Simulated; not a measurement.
SiOs, 2 atoms in the cell. It takes space group Pm-3m (No. 221, cubic). The conventional cell has a = 2.938 Å, b = 2.938 Å, c = 2.938 Å, α = 90.00°, β = 90.00°, γ = 90.00°. Around Os (site symmetry m-3m) lie 8 Si at 2.54 Å. Si (site symmetry m-3m) has 8 Os at 2.54 Å as nearest neighbours. The cell comes from a database or a generator and needn't be the stable form of this composition.

```yaml
Program: an electronic-structure code
Task: computed Hubbard U
Functional: LDA
Potentials_or_basis: JTH PAW
Cutoff: 600 eV
Density_cutoff: 3600 eV
k_mesh: 8 × 8 × 8
Occupations: methfessel-paxton, width 0.1 eV
Spin: no spin polarisation
Hubbard_terms: Os d U = 1 eV
Driver: chain
Hubbard_projectors: all-electron-atomic
Double_counting: fll (the default)
```

Potentials or basis: JTH PAW.

Run with:

```console
$ python run.py
```

Hardware: 2 threads of Arm Neoverse V2, on a shared host.

Estimate the wall time of this run.

It took 7.7 s on 2 threads of Arm Neoverse V2, on a shared host, peak memory 0.52 GiB. Counts: scf iterations 17, plane waves 847, k points 35, bands 10, engine runs 1.
